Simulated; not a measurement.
**In$_{2}$Sb (P6_3/mmc), symmetry broken, then relaxed**

Computed with DFT PBEsol, scalar-relativistic, plane waves, PAW. Cutoff 420 eV, Γ-centred 6×6×6 k-points, Gaussian smearing of 0.15 eV. No spin polarisation. Energies are free energies at this smearing, counted from the undisturbed cell; pressure is positive in compression.

Zero of the scan (relaxed at this level; it needn't be the usual structure):

```xyz
6
Lattice="5.3333 0.0000 0.0000 -2.6667 4.6188 0.0000 0.0000 0.0000 6.3928" Properties=species:S:1:pos:R:3 pbc="T T T"
In    2.6667    1.5396    1.5982
In    0.0000    3.0792    4.7946
In    0.0000    0.0000    3.1964
In    0.0000    0.0000    0.0000
Sb    2.6667    1.5396    4.7946
Sb    0.0000    3.0792    1.5982
```

The atoms are displaced (Å, in the unstrained cell):

| atom | ux | uy | uz |
| --- | --- | --- | --- |
| In1 | 0.284 | 0.016 | -0.066 |
| In2 | -0.021 | 0.159 | 0.170 |
| In3 | -0.199 | -0.060 | 0.681 |
| In4 | -0.125 | -0.043 | -0.447 |
| Sb5 | -0.081 | 0.086 | -0.200 |
| Sb6 | 0.143 | -0.159 | -0.138 |

The atoms are then relaxed in that fixed cell.

Does the relaxation return to the undisturbed structure?

Yes (up to a choice of domain or origin): same space group and volume, and an energy 0.0 meV/atom from it. The disturbance itself cost 754.3 meV/atom. The final space group reads P6_3/mmc (tolerance 0.05 Å) and the volume changes by 0.00 %.

Final structure:

```
CELL_PARAMETERS angstrom
5.33333 0.00000 0.00000
-2.66667 4.61880 0.00000
0.00000 0.00000 6.39285
ATOMIC_POSITIONS crystal
In 0.66672 0.33335 0.25006
In 0.33338 0.66668 0.74991
In 0.00003 0.00000 0.50007
In 0.00005 0.00001 0.00006
Sb 0.66661 0.33329 0.75001
Sb 0.33321 0.66667 0.24988
```

The relaxation, step by step (energy from the first step):

```csv
step,ΔE (meV/atom),largest force component (eV/Å),pressure (GPa)
1,0.0,15.081,n/a
2,-549.7,4.006,n/a
3,-688.4,1.717,n/a
4,-745.6,0.516,n/a
5,-754.2,0.014,n/a
6,-754.2,0.014,n/a
7,-754.3,0.002,n/a
8,-754.3,0.009,n/a
9,-754.3,0.015,n/a
10,-754.3,0.002,n/a
```

Frames along the relaxation (Å, eV/Å):

```xyz
6
Lattice="5.333 0.000 0.000 -2.667 4.619 0.000 0.000 0.000 6.393" Properties=species:S:1:pos:R:3:forces:R:3 pbc="T T T" step=1
In    2.951    1.556    1.532   -0.629   -0.374    0.008
In   -0.021    3.238    4.964   -0.645   -0.557   -0.287
In   -0.199   -0.060    3.878   -0.109    0.322  -15.081
In   -0.125   -0.043   -0.447    0.853    0.443   15.008
Sb    2.585    1.626    4.595    0.099   -0.271   -0.035
Sb    0.143    2.921    1.460    0.431    0.437    0.386
6
Lattice="5.333 0.000 0.000 -2.667 4.619 0.000 0.000 0.000 6.393" Properties=species:S:1:pos:R:3:forces:R:3 pbc="T T T" step=2
In    2.935    1.548    1.533   -0.556   -0.292    0.012
In   -0.035    3.226    4.958   -0.412   -0.408   -0.274
In   -0.196   -0.052    3.680    0.172    0.272   -4.007
In   -0.109   -0.035   -0.253    0.362    0.229    3.935
Sb    2.588    1.620    4.594    0.125   -0.171    0.010
Sb    0.151    2.931    1.470    0.310    0.371    0.323
6
Lattice="5.333 0.000 0.000 -2.667 4.619 0.000 0.000 0.000 6.393" Properties=species:S:1:pos:R:3:forces:R:3 pbc="T T T" step=3
In    2.778    1.487    1.533   -0.137    0.031   -0.056
In   -0.029    3.154    4.903   -0.075   -0.180   -0.076
In   -0.113   -0.004    3.546    0.149    0.061   -1.717
In   -0.060   -0.001   -0.135    0.135    0.040    1.669
Sb    2.659    1.579    4.602   -0.059    0.002    0.125
Sb    0.098    3.022    1.534   -0.013    0.046    0.054
6
Lattice="5.333 0.000 0.000 -2.667 4.619 0.000 0.000 0.000 6.393" Properties=species:S:1:pos:R:3:forces:R:3 pbc="T T T" step=4
In    2.689    1.523    1.562   -0.036    0.012   -0.004
In    0.000    3.103    4.841   -0.017   -0.047   -0.026
In   -0.025   -0.001    3.366    0.042    0.014   -0.516
In   -0.027   -0.004   -0.017    0.046    0.008    0.483
Sb    2.673    1.554    4.686   -0.020   -0.004    0.043
Sb    0.023    3.063    1.543   -0.015    0.017    0.020
6
Lattice="5.333 0.000 0.000 -2.667 4.619 0.000 0.000 0.000 6.393" Properties=species:S:1:pos:R:3:forces:R:3 pbc="T T T" step=5
In    2.668    1.538    1.589   -0.002    0.002    0.004
In    0.000    3.081    4.804    0.000   -0.003   -0.005
In   -0.001    0.000    3.229    0.002    0.001   -0.014
In   -0.002    0.000    0.030    0.003    0.001    0.001
Sb    2.667    1.541    4.758    0.000    0.000    0.005
Sb    0.002    3.078    1.572   -0.003    0.001    0.009
6
Lattice="5.333 0.000 0.000 -2.667 4.619 0.000 0.000 0.000 6.393" Properties=species:S:1:pos:R:3:forces:R:3 pbc="T T T" step=6
In    2.668    1.538    1.589   -0.002    0.002    0.004
In    0.000    3.081    4.804    0.000   -0.003   -0.005
In   -0.001    0.000    3.229    0.002    0.001   -0.014
In   -0.002    0.000    0.030    0.003    0.001    0.001
Sb    2.667    1.541    4.758    0.000    0.000    0.005
Sb    0.002    3.078    1.572   -0.003    0.001    0.009
6
Lattice="5.333 0.000 0.000 -2.667 4.619 0.000 0.000 0.000 6.393" Properties=species:S:1:pos:R:3:forces:R:3 pbc="T T T" step=7
In    2.667    1.540    1.596    0.000    0.000    0.001
In    0.000    3.079    4.797    0.000    0.000   -0.001
In    0.000    0.000    3.207    0.000    0.000   -0.002
In    0.000    0.000    0.010    0.000    0.000   -0.002
Sb    2.667    1.540    4.783    0.000    0.000    0.002
Sb    0.000    3.079    1.589    0.000    0.000    0.002
6
Lattice="5.333 0.000 0.000 -2.667 4.619 0.000 0.000 0.000 6.393" Properties=species:S:1:pos:R:3:forces:R:3 pbc="T T T" step=8
In    2.666    1.540    1.599    0.004    0.001    0.006
In    0.000    3.079    4.794    0.001    0.001   -0.005
In    0.000    0.000    3.197    0.000    0.000    0.000
In    0.000    0.000    0.000    0.000    0.000    0.000
Sb    2.667    1.539    4.798   -0.001    0.000   -0.009
Sb    0.001    3.080    1.595   -0.005   -0.002    0.009
6
Lattice="5.333 0.000 0.000 -2.667 4.619 0.000 0.000 0.000 6.393" Properties=species:S:1:pos:R:3:forces:R:3 pbc="T T T" step=9
In    2.667    1.540    1.601   -0.002   -0.002   -0.009
In    0.000    3.079    4.791    0.000    0.001    0.010
In    0.000    0.000    3.188    0.000    0.000    0.002
In    0.000    0.000   -0.008   -0.001    0.000    0.001
Sb    2.667    1.540    4.802    0.000   -0.001    0.011
Sb   -0.001    3.079    1.608    0.004    0.002   -0.015
6
Lattice="5.333 0.000 0.000 -2.667 4.619 0.000 0.000 0.000 6.393" Properties=species:S:1:pos:R:3:forces:R:3 pbc="T T T" step=10
In    2.667    1.540    1.599   -0.002    0.000    0.000
In    0.000    3.079    4.794   -0.001   -0.001    0.000
In    0.000    0.000    3.197    0.000    0.000    0.000
In    0.000    0.000    0.000    0.000    0.000    0.000
Sb    2.666    1.539    4.795    0.001    0.001    0.000
Sb   -0.001    3.079    1.597    0.002    0.000    0.000
```

Cost: 3 runs of about 14 core-minutes in all, on Intel Xeon Platinum 8375C (Ice Lake) (shared hosts).